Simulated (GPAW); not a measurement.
# Sc2C (P-3m1) in GPAW: hybrid scf with TPSSh

Aim: the hybrid scf of Sc2C with TPSSh.

All numbers are computed with GPAW 26.7.0; they aren't measurements. Logs are shortened: lines on timing, memory, paths and dates and some standing lists are left out, and cuts for length are marked. The log counts tension as positive stress, the text compression.

**1. The structure**

It takes space group P-3m1 (No. 164, trigonal). The conventional cell has a = 3.333 Å, b = 3.333 Å, c = 5.650 Å, α = 90.00°, β = 90.00°, γ = 120.00°. Sc (site symmetry 3m) is surrounded by 3 C at 2.28 Å. Around C (site symmetry -3m) lie 6 Sc at 2.28 Å.

The cell comes from a database or a generator and needn't be the stable form of this composition.

**2. Hybrid scf, TPSSh**

File run.py:

```python
import numpy as np
from ase.dft.bandgap import bandgap
from ase.io import read, write
from gpaw import GPAW, PW
from gpaw.xc import parametrizedxc

class ScaledMGGA(parametrizedxc.ParametrizedKernel):
    """Weighted sum of Libxc meta-GGA parts, named like '0.75_MGGA_X_..+1.0_MGGA_C_..'."""
    def __init__(self, name):
        super().__init__(name)
        self.type = 'MGGA'

    def calculate(self, e_g, n_sg, dedn_sg, sigma_xg, dedsigma_xg, tau_sg, dedtau_sg):
        e_g[:] = dedsigma_xg[:] = dedtau_sg[:] = 0.0
        for kernel, c in zip(self.kernels, self.coefs):
            e, v, s, t = [np.zeros_like(x) for x in [e_g, dedn_sg, dedsigma_xg, dedtau_sg]]
            kernel.calculate(e, n_sg, v, sigma_xg, s, tau_sg, t)
            e_g += c * e
            dedn_sg += c * v
            dedsigma_xg += c * s
            dedtau_sg += c * t

parametrizedxc.ParametrizedKernel = ScaledMGGA

atoms = read('POSCAR')

calc = GPAW(mode=PW(600),
            xc={'name': '0.900_MGGA_X_TPSS+1.0_MGGA_C_TPSS', 'fraction': 0.1, 'omega': 0.0, 'backend': 'pw'},
            kpts={'size': (3, 3, 2), 'gamma': True},
            occupations={'name': 'fermi-dirac', 'width': 0.05},
            nbands=27,
            convergence={'density': 0.0001},
            maxiter=75,
            txt='gpaw.txt')
atoms.calc = calc
energy = atoms.get_potential_energy()
calc.write('gs.gpw')
write('result.traj', atoms)
print(f'Energy: {energy:.6f} eV')
print('Fermi level:', round(calc.get_fermi_level(), 4), 'eV')
print(f'Gap: {bandgap(calc)[0]:.4f} eV, direct: {bandgap(calc, direct=True)[0]:.4f} eV')
```

File POSCAR:

```
Sc2C
1.0
    3.3328371529      0.0000000000      0.0000000000
   -1.6664185764      2.8863216411      0.0000000000
    0.0000000000      0.0000000000      5.6498681600
Sc C
2 1
Direct
    0.3333333333      0.6666666667      0.2824363300
    0.6666666667      0.3333333333      0.7175636700
    0.0000000000      0.0000000000      0.5000000000
```

Potentials or basis: GPAW PAW data sets (gpaw-data 1.2.1), pw.

Started as:

```bash
$ OMP_NUM_THREADS=1 python run.py
```

gpaw.txt:

```text
__  _  _
 | _ |_)|_||  |
 |__||  | ||/\| - 26.7.0

Input parameters:
  mode=PW(ecut=600.0),
  convergence={'density': 0.0001},
  kpts=MonkhorstPack(size=(3, 3, 2), gamma=True),
  maxiter=75,
  nbands=27,
  occupations=Occupations(name='fermi-dirac', width=0.05),
  xc=XC(name='0.900_MGGA_X_TPSS+1.0_MGGA_C_TPSS', fraction=0.1, omega=0.0, backend='pw')

Diagonalizing LCAO Hamiltonian
Converting LCAO to pw mode

            Sc

       C Sc

Atoms  # Å, Bohr magnetons
|   | symbol |         x |        y |        z |    initial magnetic moments |
|---|--------|-----------|----------|----------|-----------------------------|
| 0 |     Sc | -0.000000 | 1.924214 | 1.595728 | ( 0.0000,  0.0000,  0.0000) |
| 1 |     Sc |  1.666419 | 0.962107 | 4.054140 | ( 0.0000,  0.0000,  0.0000) |
| 2 |      C |  0.000000 | 0.000000 | 2.824934 | ( 0.0000,  0.0000,  0.0000) |

Unit cell  # Å
| periodic |         x |        y |        z |  lengths |     angles |
|----------|-----------|----------|----------|----------|------------|
|      yes |  3.332837 | 0.000000 | 0.000000 | 3.332837 |  90.000000 |
|      yes | -1.666419 | 2.886322 | 0.000000 | 3.332837 |  90.000000 |
|      yes |  0.000000 | 0.000000 | 5.649868 | 5.649868 | 120.000000 |

Number of symmetries: 12
Symmetry operations  # r_c * U_cc + t_c -> r_c
|    | kind |            matrix            |
|----|------|------------------------------|
|  0 |  σ   |  1, 1, 0,  0,-1, 0,  0, 0, 1 |
|  1 |  S6  |  1, 1, 0, -1, 0, 0,  0, 0,-1 |
|  2 |  E   |  1, 0, 0,  0, 1, 0,  0, 0, 1 |
|  3 |  C2  |  1, 0, 0, -1,-1, 0,  0, 0,-1 |
|  4 |  C2  |  0, 1, 0,  1, 0, 0,  0, 0,-1 |
|  5 |  C3  |  0, 1, 0, -1,-1, 0,  0, 0, 1 |
|  6 |  S6  |  0,-1, 0,  1, 1, 0,  0, 0,-1 |
|  7 |  σ   |  0,-1, 0, -1, 0, 0,  0, 0, 1 |
|  8 |  σ   | -1, 0, 0,  1, 1, 0,  0, 0, 1 |
|  9 |  i   | -1, 0, 0,  0,-1, 0,  0, 0,-1 |
| 10 |  C3  | -1,-1, 0,  1, 0, 0,  0, 0, 1 |
| 11 |  C2  | -1,-1, 0,  0, 1, 0,  0, 0,-1 |

BZ-sampling:
  Number of BZ points: 18
  Number of IBZ points: 6

  Monkhorst-Pack size: [3, 3, 2]
  Monkhorst-Pack shift: [0.0, 0.0, 0.25]

K-points  # in reciprocal-cell coordinates
|   |                                coordinates |     weight |
|---|--------------------------------------------|------------|
| 0 | (  0.00000000,   0.00000000,   0.00000000) | 0.05555556 |
| 1 | (  0.00000000,   0.00000000,   0.50000000) | 0.05555556 |
| 2 | (  0.33333333,   0.00000000,   0.00000000) | 0.33333333 |
| 3 | (  0.33333333,   0.00000000,   0.50000000) | 0.33333333 |
| 4 | (  0.33333333,   0.33333333,   0.00000000) | 0.11111111 |
| 5 | (  0.33333333,   0.33333333,   0.50000000) | 0.11111111 |

Plane wave coefficients: 1834
Cutoff: 600.0 eV

Spin-components: 1 (collinear spins)
Bands:           27
Projectors:      17
Spin-degeneracy: 2
Datatype:        complex128

Density:
  Valence electrons: 26.0
  Components: 1
  Grid points: [20 20 32]
  Charge: 0.0  # |e|

Potential:
  Grid points: [20 20 32]

species:
  Sc:
    name:    Scandium
    Z:       21.0
    valence: 11
    core:    10
    charge:  0.0  # [|e|]
    compensation charges:
      type: gauss
      rc: 0.39  # [Å]
      lmax: 2
    cutoffs:
      filter: 2.14  # [Å]
      core: 1.08  # [Å]
    projectors
    | kind |    occ | energy [eV] | rcut [Å] |
    |------|--------|-------------|----------|
    |   3s |  2.000 |     -55.031 |    1.228 |
    |   4s |  2.000 |      -4.183 |    1.228 |
    |   3p |  6.000 |     -33.625 |    1.281 |
    |   4p |  0.000 |      -1.467 |    1.281 |
    |   3d |  1.000 |      -3.233 |    1.196 |
    |    d |        |      23.979 |    1.196 |

    Using partial waves for Sc as LCAO basis

  C:
    name:    Carbon
    Z:       6.0
    valence: 4
    core:    2
    charge:  0.0  # [|e|]
    compensation charges:
      type: gauss
      rc: 0.20  # [Å]
      lmax: 2
    cutoffs:
      filter: 1.14  # [Å]
      core: 1.14  # [Å]
    projectors
    | kind |    occ | energy [eV] | rcut [Å] |
    |------|--------|-------------|----------|
    |   2s |  2.000 |     -13.751 |    0.635 |
    |   2p |  2.000 |      -5.284 |    0.635 |
    |    s |        |      13.461 |    0.635 |
    |    p |        |      21.927 |    0.635 |
    |    d |        |       0.000 |    0.635 |

    Using partial waves for C as LCAO basis

Reference energy: -42605.394356  # eV

eigensolver:
  PPCG
  Converge bands: occupied
  niter=2

density mixing:
  MSR1-Mixer
  Pratt-step length: 0.05
  Maximum mixing coefficient: 0.75
  Old densities: 10
  SVD Regularization: 0.005
  Good broyden scale: 1.0
  Trust region scale: 1.0
  Backstep threshold: 4.0
  History deletion threshold: 6.0
  Fourier metric: weight=20.0, sigma=0.015

occupation numbers:
  Fermi-Dirac:
    width: 0.0500  # eV

poisson solver:
  ecut: 4800.0  # eV

xc functional:
  name: 0.900_MGGA_X_TPSS+1.0_MGGA_C_TPSS with 2 nearest neighbor stencil

convergence criteria:
- Maximum integral of absolute [dens]ity change: 0.0001 electrons / valence electron
- Maximum [total energy] change in last 3 cyles: 0.0005 eV / valence electron
- Maximum integral of absolute [eigenst]ate change: 4e-08 eV^2 / valence electron
maximum number of iterations: 75

IBZ(<points: 6, symmetries: 12>)
Occupied bands: 15
SCF iterations
|iter     | |      energy | eigst |  dens |
|---------|-|-------------|-------|-------|
|iter:   1| | -246.749095 | +0.54 |       |
|iter:   2| |  -36.159202 | -0.64 | -0.85 |
|iter:   3| |  -33.497171 | -0.47 | -0.93 |
|iter:   4| |  -33.861189 | -1.29 | -1.37 |
|iter:   5| |  -33.826960 | -1.39 | -1.50 |
|iter:   6| |  -33.793518 | -2.43 | -1.64 |
|iter:   7| |  -33.803294 | -2.03 | -1.87 |
|iter:   8| |  -33.800239c| -3.14 | -2.20 |
|iter:   9| |  -33.802387c| -2.72 | -2.61 |
|iter:  10| |  -33.800955c| -3.80 | -2.57 |
|iter:  11| |  -33.801122c| -4.53 | -3.36 |
|iter:  12| |  -33.801084c| -5.32 | -3.40 |
|iter:  13| |  -33.801080c| -5.77 | -3.76 |
|iter:  14| |  -33.801082c| -7.40c| -4.59c|

Converged in 14 steps
Energy contributions relative to reference atoms: (reference = -42605.394356)

Energy contributions:
  Kinetic:           3.068215
  Coulomb:          -4.500854
  Zero:              0.501902
  External:          0.000000
  Xc:              189.445444
  Entropy:          -0.023118
  Spinorbit:         0.000000
  Hybrid_Xc_Cc:      -179.816089
  Hybrid_Xc_Vc:        -7.964159
  Hybrid_Xc_Vv:       -34.523981
  ----------------------------
  Free energy:     -33.812640
  Extrapolated:    -33.801082

dipole moment: (-3.314295, -5.740527, 0.000002)  # |e|*Ang

Fermi level: 6.319
Eigenvalues  # (at kpt = [0.000, 0.000, 0.000])
| band index |      eig [eV] | occ [0-2] |
|------------|---------------|-----------|
|          0 |       -45.789 |     2.000 |
|        ... |               |           |
|          5 |       -23.186 |     2.000 |
|          6 |       -23.186 |     2.000 |
|          7 |       -23.172 |     2.000 |
|          8 |        -5.085 |     2.000 |
|          9 |         1.891 |     2.000 |
|         10 |         3.374 |     2.000 |
[... 8 lines left out ...]
|         19 |        10.137 |     0.000 |
|         20 |        10.883 |     0.000 |
|        ... |               |           |
|         26 |        20.910 |     0.000 |

No gap
No difference between direct/indirect transitions
# Writing to gs.gpw (mode='')
```

Wall time 31 min (1 thread of Intel Xeon at 2.50GHz (Skylake/Cascade Lake), shared host); peak memory 0.35 GiB.

The run converged, but some of its settings lie outside the range that counts as converged, so its numbers aren't taken as properties of the crystal.

What came out:

```yaml
Free_energy: -33.8126 eV
Band_gap_on_the_k_mesh: none (metal or under the smearing width)
```

Caveat: the k mesh is coarse (spacing up to 0.73 Å⁻¹), so the values aren't converged, least of all with exact exchange; exact exchange converges slowly with the k mesh, and this mesh is small; the scaled meta-GGA exchange is a class typed in the script.
